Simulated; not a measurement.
# SrRh2, a database entry at a rescaled volume

```
Rh Sr
1.0
     0.00000    3.81369    3.81369
     3.81369    0.00000    3.81369
     3.81369    3.81369    0.00000
Rh Sr
4 2
Direct
  0.62500 0.62500 0.62500
  0.12500 0.62500 0.62500
  0.62500 0.62500 0.12500
  0.62500 0.12500 0.62500
  0.00000 0.00000 0.00000
  0.25000 0.25000 0.25000
```

Level: PBE, spin-orbit coupling; 420 eV; 8×8×8 Γ-centred mesh; fermi-dirac occupations (width 0.1 eV); the program, fixed geometry.

The state carries no moments; the state need not be the lowest.

Problem. Is it stable against the elements?

Solution. -0.22 eV an atom against the elements' usual phases (free molecules for gases, crystals otherwise, with no correction for O₂ or N₂), so it is bound against them; other compounds may still compete. Relaxing would lower it.

Problem. What does the stress say?

Solution. The pressure is 6.1 GPa (compression positive), so with the atoms held at these fractions the cell would first expand.

Problem. Is there a gap?

Solution. It is a metal, with about 6.4 states/eV a cell as the mean within 0.25 eV of the Fermi level, mostly Rh d (90 %).

Problem. How is the charge shared?

Solution. Bader charges in e: Sr +1.21, Rh -0.61. In the mean Sr gives up most and Rh takes most.

Origin: a database entry at a rescaled volume. Caveats: the SCF threshold is loose for a stress.

Time and hardware: the run behind this (6 atoms in its input) took 21 min (wall time) on 2 threads (processor not recorded). The program was a development build.
